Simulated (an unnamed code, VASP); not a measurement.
## Two plane-wave programs on Al6Ru

```
Al Ru
1.0
     3.72977   -3.26013    0.00000
     3.72977    3.26013    0.00000
     0.00000    0.00000    8.91301
Al Ru
12 2
Direct
  0.31901 0.31901 0.00000
  0.68098 0.68098 0.50000
  0.68098 0.68098 0.00000
  0.31901 0.31901 0.50000
  0.85720 0.14280 0.09841
  0.14280 0.85720 0.59841
  0.85720 0.14280 0.40159
  0.14280 0.85720 0.90159
  0.02105 0.61723 0.25000
  0.97895 0.38277 0.75000
  0.38277 0.97895 0.25000
  0.61723 0.02105 0.75000
  0.53503 0.46497 0.25000
  0.46497 0.53503 0.75000
```

The cell comes from a database or a generator and needn't be the stable form of this composition.

Alike in both runs: task relaxation of cell and atoms; functional PBE; k mesh 4 × 4 × 2; occupations gaussian, width 0.1 eV; no spin polarisation.

```csv
,VASP,unnamed code
version,VASP 6.6.1,unnamed code
potentials or method,"VASP PAW PBE potentials, release 64 (Al, Ru_pv)","scalar-relativistic, plane waves, PAW"
plane-wave cutoff (eV),600,420
valence electrons in the cell,64,68
```

```tsv
	VASP	unnamed code	unnamed code less VASP
gap on the k mesh at the Fermi level, each at its own relaxed structure (eV)	none	none	-
relaxed volume (Å³/atom)	15.88	15.89	+0.002
relaxed cell length with the largest relative difference (Å)	8.963	8.969	+0.0064
energy change over the relaxation (meV/atom)	-4	-4	-0.2
```

A gap of «none» marks a metal or a gap that the smearing closes. The two sets of potentials don't hold the same shells in valence.
